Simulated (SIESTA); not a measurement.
Crystal: BW.

```
W B
1.0
     1.58091   -4.24112    0.00000
     1.58091    4.24112    0.00000
     0.00000    0.00000    3.09513
W B
2 2
Cartesian
  1.5809 3.0145 0.7738
  1.5809 -3.0145 2.3213
  1.5809 0.5176 0.7738
  1.5809 -0.5176 2.3213
```

The cell comes from a database or a generator and needn't be the stable form of this composition.

```yaml
Program: SIESTA 5.4.2
Task: single point
Functional: PBE
Potentials_or_basis: PseudoDojo 0.4 standard (PBE files)
Basis: DZP (energy shift 0.003 Ry; two zetas on semicore shells)
Grid_cutoff: 800 Ry
Energy_shift: 0.003 Ry
k_mesh: 9 × 9 × 9
Occupations: fermi-dirac, width 0.05 eV
Spin: no spin polarisation
```

On this cell: pressure 7.5 GPa; largest force 0.093 eV/Å; band gap on the k mesh none (metal or under the smearing width).

The same run follows on a disturbed copy (atoms moved at random, drawn with an rms of 0.05 Å):

```xyz
4
Lattice="1.5809 -4.2411 0.0000 1.5809 4.2411 0.0000 0.0000 0.0000 3.0951" Properties=species:S:1:pos:R:3 pbc="T T T"
W     1.5908    2.9973    0.7898
W     1.5535   -3.0682    2.3083
B     1.5791    0.4827    0.7685
B     1.5358   -0.4699    2.2857
```

Q: What changes?

A: The energy (extrapolated to zero smearing) moves by +24.8 meV/atom; pressure 9.3 GPa; largest force 1.402 eV/Å; band gap on the k mesh none (metal or under the smearing width).

Forces in eV/Å, atoms in the order of the input:
```
W   -0.560 -0.396 -0.576
W    0.189  1.177  0.219
B   -0.130  0.380 -0.249
B    0.501 -1.160  0.606
```

Stress tensor (GPa, compression positive):
```
 7.69 -0.32  0.42
-0.32 11.86  0.34
 0.42  0.34  8.28
```

Caveats: short orbitals over semicore shells can move pressures by several GPa; the basis of atomic orbitals isn't converged, which shifts pressures, moduli and gaps.

Timing: of two timed runs behind this (PBE single point; inputs of 4 atoms), the shorter took 6.3 min of wall time and the longer 6.4 min, on one thread of Arm Neoverse V2. Launch command: `siesta < BW.fdf > BW.out 2>&1`. The hosts were shared, so the times are rough.
